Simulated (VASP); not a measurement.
The system is BW2.

```xyz
6
Lattice="-2.7840 2.7840 2.3720 2.7840 -2.7840 2.3720 2.7840 2.7840 -2.3720" Properties=species:S:1:pos:R:3 pbc="T T T"
W     0.9421    1.8419    2.3720
W     1.8419   -0.9421    2.3720
W     1.8419    0.9421    0.0000
W     0.9421    3.7261    0.0000
B     0.0000    0.0000    3.5580
B     0.0000    0.0000    1.1860
```

Base run:

* Program: VASP 6.6.1
* Functional: revPBE
* Potentials or basis: VASP PAW PBE potentials, release 64 (W_sv, B)
* Cutoff: 520 eV
* k mesh: 5 × 5 × 5
* Occupations: fermi-dirac, width 0.05 eV
* Spin: no spin polarisation

Its results: pressure 8.3 GPa; largest force 0.159 eV/Å.

Question: After a change of settings the same cell gave: pressure 9.3 GPa; largest force 0.162 eV/Å. Which change was it?
A. functional from revPBE to PW91
B. functional from revPBE to RPBE
C. functional from revPBE to PBE
D. functional from revPBE to PBEsol

Answer: B.

Caveats: the PAW data sets were made with another functional, which shifts forces and pressure a little.

Time and hardware: 12 timed runs behind this (inputs of 6 atoms) took 3.4 to 16 min of wall time each (median 5.2 min), on one MPI rank of Intel Xeon Platinum 8488C (Sapphire Rapids). The hosts were shared, so the times are rough.
